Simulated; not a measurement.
Input and command of a plane-wave DFT calculation:

```yaml
crystal:
  lattice:
    - [0.0, -2.7348811941, -2.7348811941]
    - [-2.7348811941, 0.0, -2.7348811941]
    - [2.7348811941, 2.7348811941, -5.4697623882]
  atoms:
    - { symbol: Si, position: [0.761195594, 0.7444022017, 0.7500000027] }
    - { symbol: Si, position: [0.238804406, 0.2555977983, 0.2499999973] }
    - { symbol: Si, position: [0.386195594, 0.3694022017, 0.8750000027] }
    - { symbol: Si, position: [0.863804406, 0.8805977983, 0.3749999973] }
basis:
  ecutwfc: 420
kpoints:
  mp_grid: { grid: [12, 12, 8] }
hamiltonian:
  xc: pbe
scf:
  occupations: { method: gaussian, width: 0.05 }
output:
  forces: true
  stress: true
  eigenvalues: true
```

```bash
dft run input.yaml --threads 2 --pin off --max-ram 5120MiB --backend cpu --events-out ev --progress --plain --runs-dir out
```

Processor: Intel(R) Xeon(R) Processor @ 2.70GHz, 2 threads, on a host shared with other jobs.

Question: How long does it run, and how much memory does it take?

Answer: About 20 s on 2 threads of Intel(R) Xeon(R) Processor @ 2.70GHz (shared host), peak memory 0.77 GiB. It solves 12 bands at 580 k points (the mesh reduced by the symmetry that the task leaves, which can be less than the crystal's) with about 1617 plane waves, in 6 SCF iterations.
